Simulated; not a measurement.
The cell is a 4-atom cell of MgTe (P6_3/mmc) from a materials database; cell and atoms were relaxed with r2SCAN. It is hexagonal, P6_3/mmc (No. 194); conventional cell a = 4.210 Å, c = 6.861 Å, 26.33 Å³ an atom. Around Mg lie 6 Te at 2.98 Å; around Te lie 6 Mg at 2.98 Å.

```cif
data_structure
_symmetry_space_group_name_H-M 'P6_3/mmc'
_symmetry_Int_Tables_number 194
_cell_length_a 4.2103
_cell_length_b 4.2103
_cell_length_c 6.8609
_cell_angle_alpha 90.000
_cell_angle_beta 90.000
_cell_angle_gamma 120.000
_cell_volume 105.33
loop_
_atom_site_label
_atom_site_type_symbol
_atom_site_symmetry_multiplicity
_atom_site_Wyckoff_symbol
_atom_site_fract_x
_atom_site_fract_y
_atom_site_fract_z
_atom_site_occupancy
Mg1 Mg 2 a 0.00000 0.00000 0.50000 1
Te1 Te 2 c 0.33333 0.66667 0.25000 1
```

4 runs of the program on this cell differ in the functional (and in the settings that go with it). Levels are in eV from each run's valence top; v1 is the last filled band, c1 the first empty one.

Run A, mean stress +0.6 GPa (compression positive):

| point | v4 | v3 | v2 | v1 | c1 | c2 |
| --- | --- | --- | --- | --- | --- | --- |
| Γ | -0.57 | -0.14 | -0.14 | 0.00 | 1.89 | 2.99 |
| M | -2.88 | -1.90 | -1.87 | -0.57 | 2.31 | 2.43 |
| K | -2.79 | -2.78 | -2.16 | -2.16 | 0.85 | 5.73 |
| A | -0.35 | -0.35 | -0.35 | -0.35 | 2.99 | 2.99 |
| L | -1.48 | -1.48 | -1.33 | -1.33 | 2.13 | 2.13 |
| H | -3.58 | -3.58 | -0.70 | -0.70 | 3.39 | 3.39 |

Run B, mean stress -0.4 GPa (compression positive):

| point | v4 | v3 | v2 | v1 | c1 | c2 |
| --- | --- | --- | --- | --- | --- | --- |
| Γ | -0.64 | -0.17 | -0.17 | 0.00 | 3.35 | 4.37 |
| M | -3.22 | -2.09 | -2.03 | -0.64 | 3.61 | 3.81 |
| K | -3.11 | -3.11 | -2.40 | -2.40 | 2.15 | 7.41 |
| A | -0.39 | -0.39 | -0.39 | -0.39 | 4.43 | 4.43 |
| L | -1.63 | -1.63 | -1.49 | -1.49 | 3.49 | 3.49 |
| H | -4.02 | -4.02 | -0.77 | -0.77 | 4.84 | 4.84 |

Run C, mean stress -2.5 GPa (compression positive):

| point | v4 | v3 | v2 | v1 | c1 | c2 |
| --- | --- | --- | --- | --- | --- | --- |
| Γ | -0.56 | -0.14 | -0.14 | 0.00 | 1.70 | 2.92 |
| M | -2.87 | -1.91 | -1.86 | -0.56 | 2.26 | 2.35 |
| K | -2.80 | -2.76 | -2.16 | -2.16 | 0.76 | 5.65 |
| A | -0.34 | -0.34 | -0.34 | -0.34 | 2.90 | 2.90 |
| L | -1.48 | -1.48 | -1.33 | -1.33 | 2.03 | 2.03 |
| H | -3.59 | -3.59 | -0.69 | -0.69 | 3.31 | 3.31 |

Run D, mean stress 0.0 GPa (compression positive):

| point | v4 | v3 | v2 | v1 | c1 | c2 |
| --- | --- | --- | --- | --- | --- | --- |
| Γ | -0.59 | -0.14 | -0.14 | 0.00 | 2.72 | 3.57 |
| M | -2.94 | -1.91 | -1.85 | -0.60 | 2.77 | 2.93 |
| K | -2.83 | -2.83 | -2.20 | -2.20 | 1.40 | 6.35 |
| A | -0.36 | -0.36 | -0.36 | -0.36 | 3.63 | 3.63 |
| L | -1.51 | -1.51 | -1.36 | -1.36 | 2.69 | 2.69 |
| H | -3.66 | -3.66 | -0.74 | -0.74 | 3.97 | 3.97 |

Problem. Match the runs to LDA, PBE, r2SCAN, PBE0.

Solution. A is PBE, B is PBE0, C is LDA, D is r2SCAN. In order of the gap: LDA 0.76, PBE 0.85, r2SCAN 1.40, PBE0 2.15 eV. The stress vanishes for r2SCAN, which relaxed the cell.

(Simulation; spin polarisation is off.)

Spin-orbit coupling is left out, which matters wherever the heavy atoms make up the band edges.

The program warns that its thresholds are loose for a hybrid's stress.

The meshes of the hybrids are coarse, so their gaps aren't converged to the digits shown.

Wall-clock times with 4 atoms in the input: LDA single point, 4.5 s; PBE relaxation, 5.1 s; PBE band structure, 7.5 s; r2SCAN single point, 12 s; r2SCAN relaxation, 14 s; PBE0 single point, 1.9 min. They ran on 2 threads of Arm Neoverse V2. Launch command: `dft run input.yaml --threads 2 --pin off --max-ram 2211MiB --backend cpu --events-out ev --progress --plain --runs-dir out`. The times give a sense of scale, and aren't a controlled comparison. The hosts were shared, so the times are rough. The program was a development build.
